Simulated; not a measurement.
The system is Li2Se.

```
Se Li
1.0
     0.00000    3.00250    3.00250
     3.00250    0.00000    3.00250
     3.00250    3.00250    0.00000
Se Li
1 2
Direct
  0.00000 0.00000 0.00000
  0.75000 0.75000 0.75000
  0.25000 0.25000 0.25000
```

Base run:

```yaml
Program: an electronic-structure code
Functional: PBEsol
Potentials_or_basis: all-electron PAW datasets made for the crystal
Cutoff: 160 eV
Density_cutoff: 640 eV
k_mesh: 8 × 8 × 8
Occupations: fermi-dirac, width 0.05 eV
Spin: no spin polarisation
```

Its results: band gap on the k mesh 2.84 eV, indirect (least direct gap 3.23 eV); pressure -1.0 GPa.

Task: The run is repeated on the same cell with these changes: potentials or basis from all-electron PAW datasets made for the crystal to all-electron LAPW, non-relativistic; cutoff from 160 eV to 150 eV; density cutoff from 640 eV to 600 eV. What comes out?

Result: Band gap on the k mesh 2.90 eV, indirect (least direct gap 3.51 eV); pressure -0.9 GPa.

Caveats: relativity is left out, which matters for the heavier elements (some runs).

Not every run made on this cell is shown here.

Cost: of two timed runs behind this (PBEsol band structure; inputs of 3 atoms), the shorter took 2.3 s of wall time and the longer 2.9 s, on 2 threads of Intel Xeon 6975P-C (Granite Rapids). The hosts were shared with other jobs. The program was a development build.
